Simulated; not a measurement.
**CdTe under changes of volume**

One of the cells (35.334 Å³/atom); the others are scaled copies at fixed shape and fractional positions:

```xyz
4
Lattice="4.6333 0.0000 0.0000 -2.3166 4.0125 0.0000 0.0000 0.0000 7.6024" Properties=species:S:1:pos:R:3 pbc="T T T"
Te    2.3166    1.3375    6.6494
Te    0.0000    2.6750    2.8481
Cd    2.3166    1.3375    3.8040
Cd    0.0000    2.6750    0.0028
```

Measurements of this composition are mostly on another form, of space group No. 216.

| Property | Result |
| --- | --- |
| Program | unnamed code |
| Functional | PBEsol |
| Potentials or basis | built-in PAW |
| Cutoff | 420 eV (not typed: the program's choice for these potentials) |
| k mesh | 7 × 7 × 4 |
| Occupations | fermi-dirac, width 0.05 eV |
| Spin | no spin polarisation |

```tsv
volume (Å³/atom)	energy over the lowest point (meV/atom)	pressure (GPa)	gap on the mesh (eV)	largest force (eV/Å)
33.214	?	?	?	?
33.921	0.00	0.3	0.71	0.000
34.628	0.50	-0.5	0.65	0.003
35.334	4.48	-1.3	0.59	0.006
36.041	11.54	-1.9	0.53	0.008
36.748	21.35	-2.5	0.47	0.010
37.454	33.58	-3.0	0.42	0.013
```

**Question.** What does the run at 33.214 Å³/atom give?

**Answer.** Energy over the lowest point 3.43 meV/atom; pressure 1.3 GPa; gap on the mesh 0.77 eV; largest force 0.003 eV/Å.

Worked out: A Birch-Murnaghan fit of order 3 (a polynomial in V^(-2/3)) to the other rows has its minimum at 34.17 Å³/atom with B0 = V·E''(V) = 41 GPa and B' = 4.7 at fixed shape and positions, which overstates the stiffness. It gives 3.41 meV/atom at 33.214 Å³/atom, against the run's 3.43, and -dE/dV = 1.3 GPa, against 1.3. A straight line through the other rows of the gap, of slope -2.96 eV per unit of ln V (its deformation potential), extrapolates to 0.77 eV, against the run's 0.77.

Energies are extrapolated to zero smearing.

Caveats: odd divisions of the mesh miss points on the zone boundary, where band edges often lie, so the gap on the mesh can be too wide; spin-orbit coupling is left out, which moves the levels of the heavy elements; the PAW data sets come from PBE, with cores solved anew for the run's functional, which leaves a small shift of forces and pressure.

Cost: 7 timed runs behind this (PBEsol single point; inputs of 4 atoms) took 8.8 to 16 s of wall time each (median 9.9 s), on one thread of Intel Xeon at 2.3 GHz. Launch command: `dft run input.yaml --threads 1 --pin off --max-ram 3584MiB --backend cpu --events-out ev --progress --plain --runs-dir out`. The hosts were shared with other jobs. The program was a development build.
